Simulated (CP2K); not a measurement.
# BaFeO3 under changes of volume

One of the cells (12.993 Å³/atom); the others are scaled copies at fixed shape and fractional positions:

```
CELL_PARAMETERS angstrom
4.02000 0.00000 0.00000
0.00000 4.02000 0.00000
0.00000 0.00000 4.02000
ATOMIC_POSITIONS crystal
Ba 0.00000 0.00000 0.00000
Fe 0.50000 0.50000 0.50000
O 0.50000 0.00000 0.50000
O 0.00000 0.50000 0.50000
O 0.50000 0.50000 0.00000
```

* Program: CP2K 2026.2
* Functional: LDA
* Potentials or basis: GTH_POTENTIALS Ba GTH-PADE-q10, Fe GTH-PADE-q16, O GTH-PADE-q6; TZVP-MOLOPT-PBE-GTH basis
* Density cutoff: 8163 eV
* k mesh: 7 × 7 × 7
* Occupations: fermi-dirac, width 0.1 eV
* Spin: collinear spin, ferromagnetic start
* Starting moments: [0.0, 3.0, 0.0, 0.0, 0.0] μB

| volume (Å³/atom) | energy over the lowest point (meV/atom) | pressure (GPa) | moment (μB per cell) |
| --- | --- | --- | --- |
| 12.213 | 0.00 | -8.4 | 3.81 |
| 12.473 | 15.79 | -11.1 | 3.84 |
| 12.733 | 35.81 | -13.4 | 3.87 |
| 12.993 | ? | ? | ? |
| 13.253 | 86.45 | -17.3 | 3.94 |
| 13.513 | 116.26 | -18.9 | 3.98 |
| 13.773 | 148.36 | -20.2 | 4.02 |

Question: What does the run at 12.993 Å³/atom give?

Answer: Energy over the lowest point 59.50 meV/atom; pressure -15.5 GPa; moment 3.90 μB per cell.

Worked out: A Birch-Murnaghan fit of order 3 (a polynomial in V^(-2/3)) to the other rows has no minimum within the range. It gives 59.54 meV/atom at 12.993 Å³/atom, against the run's 59.50, and -dE/dV = -15.7 GPa, against -15.5. A straight line through the other rows of the moment, of slope 0.135 μB per Å³/atom, gives 3.91 μB, against the run's 3.90.

Energies are extrapolated to zero smearing.

Caveats: the basis of atomic orbitals isn't converged, which shifts pressures, moduli and gaps; a cell with one magnetic atom can't hold antiferromagnetic order, which such compounds often take.

Timing: 7 timed runs behind this (LDA single point; inputs of 5 atoms) needed 1.8 to 6.2 min of wall time each (median 3.1 min), on 4 MPI ranks of Intel Xeon 6975P-C (Granite Rapids). Launch command: `OMP_NUM_THREADS=1 mpirun -n 4 cp2k.psmp -i bafeo3_eos.inp -o bafeo3_eos.out`. The hosts were shared with other jobs.
